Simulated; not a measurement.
## ZrC: changes ranked by their effect on the pressure

```
CELL_PARAMETERS angstrom
0.00000 2.35021 2.35021
2.35021 0.00000 2.35021
2.35021 2.35021 0.00000
ATOMIC_POSITIONS crystal
Zr 0.50000 0.50000 0.50000
C 0.00000 0.00000 0.00000
```

Atom numbers follow the list: Zr1, C2.

Structure: COD 1562921, as refined from experiment and not relaxed.

Theory: DFT, PBE, all-electron LAPW, scalar-relativistic.

The runs use a Γ-centred 15×15×15 k mesh, Fermi–Dirac smearing of 0.05 eV, basis error target 0.5 meV/atom, no spin polarisation.

In this reference run the pressure is 1.2 GPa (positive in compression). Each change below is made alone, on the same k mesh, with fractional coordinates held unless an atom is moved; x, y and z are the Cartesian axes.

**Question.** Order the changes by the shift of the pressure, most negative first.
A. functional r2scan
B. functional pbesol
C. functional lda
D. no relativity
E. volume scaled by 1.02
F. spin-orbit coupling on

**Answer.** C (-9.8 GPa), B (-5.8 GPa), E (-4.3 GPa), F (0.0 GPa), A (+0.4 GPa), D (+1.4 GPa).

Cost: 7 timed runs behind this (inputs of 2 atoms) took 18 s to 3.9 min of wall time each (median 26 s), on one thread of Arm Neoverse V1 or Arm Neoverse V2. The hosts were shared with other jobs. The program was a development build.
